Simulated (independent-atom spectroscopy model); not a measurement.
**Microprobe k-ratios of Ag₃SbS₃**

Material: Ag₃SbS₃, density 5.863 g/cm³ (from a cell in the Crystallography Open Database). k-ratios are calculated against notional pure-element standards by Monte Carlo with 8000 tracks; absorption is included, secondary fluorescence is not, and H to Be give no line.

Beam 10 keV at normal incidence, take-off angle 40°.

| line | mass share (%) | k-ratio | k / mass fraction | escaping fraction | mean depth (nm) |
| --- | --- | --- | --- | --- | --- |
| Ag Lα | 59.8 | 0.560 | 0.94 | 0.92 | 130 |
| Sb Lα | 22.5 | 0.190 | 0.85 | 0.89 | 120 |
| S Kα | 17.8 | 0.203 | 1.14 | 0.89 | 140 |

Run: 0.26 s of CPU time on 1 thread of Intel(R) Xeon(R) Processor @ 2.60GHz (shared host), peak memory 0.87 GiB. The time includes the standards where they had not yet been cached.
